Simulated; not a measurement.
# CoTe2 (Pnnm): equation of state

The task here is to estimate one member of a computed series from the others.

Program: an electronic-structure code. Level of theory: DFT PBE+U (U_eff = 3.3 eV on Co 3d), scalar-relativistic, plane waves, PAW. These are calculated values, not measurements.

## Starting point

Symmetry: Pnnm, No. 58, orthorhombic system. Conventional cell: a = 5.379 Å, b = 6.516 Å, c = 4.032 Å, α = 90.00°, β = 90.00°, γ = 90.00°. Co (site symmetry 2/m) is surrounded by 6 Te at 2.67 to 2.68 Å. Te (site symmetry m) is surrounded by 3 Co at 2.67 to 2.68 Å and 1 Te at 2.86 Å.

Structure file:

```cif
data_structure
_symmetry_space_group_name_H-M 'P 1'
_symmetry_Int_Tables_number 1
_cell_length_a 5.3790
_cell_length_b 6.5159
_cell_length_c 4.0323
_cell_angle_alpha 90.000
_cell_angle_beta 90.000
_cell_angle_gamma 90.000
_cell_volume 141.33
loop_
_atom_site_label
_atom_site_type_symbol
_atom_site_fract_x
_atom_site_fract_y
_atom_site_fract_z
_atom_site_occupancy
Co1 Co 0.00000 0.00000 0.00000 1
Co2 Co 0.50000 0.50000 0.50000 1
Te1 Te 0.21339 0.36933 0.00000 1
Te2 Te 0.28661 0.86933 0.50000 1
Te3 Te 0.78661 0.63067 0.00000 1
Te4 Te 0.71339 0.13067 0.50000 1
```

An earlier run at PBE+U (U_eff = 3.3 eV on Co 3d) left this cell at 23.555 Å³/atom and 0.02 GPa (6×4×6 mesh).

Volume factors to run: 0.980, 1.020, 0.960, 1.040.

Set-up of the first run:

Contents of input.yaml:

```yaml
crystal:
  lattice:
    - [5.3429132571, 0.0, 0.0]
    - [0.0, 6.4721657009, 0.0]
    - [0.0, 0.0, 4.005249366]
  atoms:
    - { symbol: Co, position: [0.0, 0.0, 0.0], spin: 1.55 }
    - { symbol: Co, position: [0.5, 0.5, 0.5], spin: 1.55 }
    - { symbol: Te, position: [0.2133871815, 0.3693279849, 0.0] }
    - { symbol: Te, position: [0.2866128185, 0.8693279849, 0.5] }
    - { symbol: Te, position: [0.7866128185, 0.6306720151, 0.0] }
    - { symbol: Te, position: [0.7133871815, 0.1306720151, 0.5] }
basis:
  ecutwfc: 420
  ecutrho_ratio: 4
kpoints:
  mp_grid: { grid: [6, 4, 6] }
hamiltonian:
  xc: pbe
  hubbard:
    sites:
      - { species: Co, l: d, u_eff: 3.3, starting_ns: start.occupation_matrices }
    ns_hold: { iters: 6 }
scf:
  occupations: { method: gaussian, width: 0.05 }
  lower_state_search: "off"
output:
  forces: true
  stress: true
  eigenvalues: true
  populations: true
magnetization:
  spin_polarized: true
relax:
  f_tol: 0.01
  max_steps: 40
  cell: { stress_tol: 0.1, fix: [volume] }
```

The open shells start from the occupation matrices of the run at the neighbouring geometry (file start.occupation_matrices).

On the command line:

```console
> dft run input.yaml --threads 8 --pin off --max-ram 22528MiB --backend cpu --events-out ev --progress --plain --runs-dir out
```

Steps of the session up to this table: Scaling the volume by 0.980; Volume × 1.020; At 0.960 of the relaxed volume; At 1.040 of the relaxed volume.

One table of the session follows, with a row left open; its other results are not shown here.

| volume (Å³/atom) | energy (meV/atom) | pressure (GPa) | moment of atom 1 (μB) |
| --- | --- | --- | --- |
| 22.613 | 7.14 | 2.52 | 1.34 |
| 23.084 | ? | ? | ? |
| 23.555 | 0.00 | 0.02 | 1.41 |
| 24.026 | 1.56 | -1.05 | 1.43 |
| 24.497 | 6.03 | -1.98 | 1.46 |

**Question.** Estimate the row for volume (Å³/atom) = 23.084.

Worked estimate for «energy (meV/atom)». A straight line through the neighbours (22.613, 7.14) and (23.555, 0.00) gives 7.14 + (0.00 − 7.14) × (23.084 − 22.613) / (23.555 − 22.613) = 3.57; a parabola fitted to 3 rows on both sides gives 1.86.

As computed: energy (meV/atom): 1.73; pressure (GPa): 1.18; moment of atom 1 (μB): 1.38. In «energy (meV/atom)» the line misses by +1.84 and the parabola by +0.13.

volume (Å³/atom), energy (meV/atom) and a bar:
```
    22.61        7.1 ##############################
    23.08        1.7 #######
    23.55        0.0 
    24.03        1.6 #######
    24.50        6.0 #########################
```

Caveats from the session: Spin–orbit coupling is left out, though the cell holds Te; it can open a gap where p bands cross. Warnings in the runs' records: filled band counts differ across k points, stability check not made.

Time and hardware: 5 of the runs behind this (inputs of 6 atoms) took 47 to 63 s of wall time each (median 59 s), on 8 threads of Arm Neoverse V1. The hosts were shared, and the program was a development build.
